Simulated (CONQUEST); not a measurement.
## Pb under changes of volume

One of the cells (30.323 Å³/atom); the others are scaled copies at fixed shape and fractional positions:

```
Pb
1.0
     3.50021    0.00000    0.00000
     0.00000    3.50021    0.00000
     0.00000    0.00000    4.95004
Pb
2
Cartesian
  0.0000 0.0000 0.0000
  1.7501 1.7501 2.4750
```

- Program: CONQUEST 1.3
- Functional: PBEsol
- Potentials or basis: PseudoDojo NC PBEsol, DZP, grid of 36 × 36 × 48 points
- k mesh: 8 × 8 × 6
- Occupations: fermi-dirac, width 0.05 eV
- Spin: no spin polarisation

| volume (Å³/atom) | energy over the lowest point (meV/atom) | pressure (GPa) |
| --- | --- | --- |
| 28.503 | 18.27 | 3.7 |
| 29.110 | 7.49 | 2.2 |
| 29.716 | 1.65 | 0.9 |
| 30.323 | 0.00 | 0.2 |
| 30.929 | ? | ? |
| 31.535 | 4.17 | -1.4 |
| 32.142 | 11.27 | -2.2 |

What does the run at 30.929 Å³/atom give?

Energy over the lowest point 0.33 meV/atom; pressure -0.5 GPa.

Worked out: A Birch-Murnaghan fit of order 3 (a polynomial in V^(-2/3)) to the other rows has its minimum at 30.41 Å³/atom with B0 = V·E''(V) = 43 GPa and B' = 5.9. It gives 0.62 meV/atom at 30.929 Å³/atom, against the run's 0.33, and -dE/dV = -0.7 GPa, against -0.5.

Energies are extrapolated to zero smearing.

Caveats: the basis of atomic orbitals isn't converged, which shifts pressures, moduli and gaps; the run breaks the cell's symmetry a little (some runs).

Cost: 7 timed runs behind this (PBEsol equation of state) took 23 to 26 s of wall time each (median 24 s), on one thread of Intel Xeon 6975P-C (Granite Rapids). Launch command: `Conquest`. The hosts were shared, so the times are rough.
